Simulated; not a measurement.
The cell is an 8-atom cell of KHF2 started from a crystallographic database with hydrogen sites as listed; cell and atoms were relaxed with r2SCAN. It is tetragonal, I4/mcm (No. 140); conventional cell a = 5.612 Å, c = 6.729 Å, 13.25 Å³ an atom. K has 8 F at 2.74 Å; H has 2 F at 1.14 Å; F has 1 H at 1.14 Å and 4 K at 2.74 Å.

```
K H F
1.0
    -2.80598    2.80598    3.36456
     2.80598   -2.80598    3.36456
     2.80598    2.80598   -3.36456
K H F
2 2 4
Cartesian
  0.0000 0.0000 1.6823
  0.0000 0.0000 5.0468
  0.0000 2.8060 0.0000
  2.8060 0.0000 0.0000
  0.8048 3.6108 0.0000
  2.0012 0.8048 0.0000
  2.0012 -0.8048 3.3646
  0.8048 2.0012 3.3646
```

The questions ask for values computed with an electronic-structure code on this geometry. (Simulation; spin polarisation is off.)

(1) What gap does PBE give, and where are the band edges?

(2) What does r2SCAN give for the gap (6×6×6 mesh)?

(3) What does HSE06 give for the gap (4×4×4 mesh)?

(4) How does the gap change from PBE to PBE0 (4×4×4)?

(5) What are ε∞ and the Born charges with r2SCAN?

## Answers

(1) PBE gives an indirect gap of 7.26 eV, from M to Γ; the least direct gap is 7.31 eV at Γ.

(2) r2SCAN gives an indirect gap of 8.00 eV, from M to Γ; the least direct gap is 8.05 eV at Γ. The gap differs by +0.74 eV from PBE's.

(3) With HSE06 the gap is 9.40 eV and direct, at Γ. The gap differs by +2.14 eV from PBE's.

(4) With PBE0 the gap is 10.18 eV and direct, at Γ. The gap differs by +2.92 eV from PBE's.

(5) ε∞: 1.90 along x and y, 1.84 along z. Born charges, averaged over directions: K +1.16, H +0.92, F -1.04 e.

The meshes of the hybrids are coarse, so their gaps aren't converged to the digits shown.

Timing: 7 timed runs behind this (inputs of 8 atoms) needed 4 to 99 s of wall time each (median 19 s), on 2 threads of AMD EPYC 7R13 (Zen 3), plus one NVIDIA H100 GPU for 2 of the runs. Among them: PBE band structure, 4 s on 2 threads; PBE relaxation, 14 s on 2 threads; r2SCAN relaxation, 19 s on 2 threads; HSE06 single point, 69 s on one NVIDIA H100 GPU, with 2 threads. This isn't a like-for-like benchmark. The hosts were shared, so the times are rough. The program was a development build.
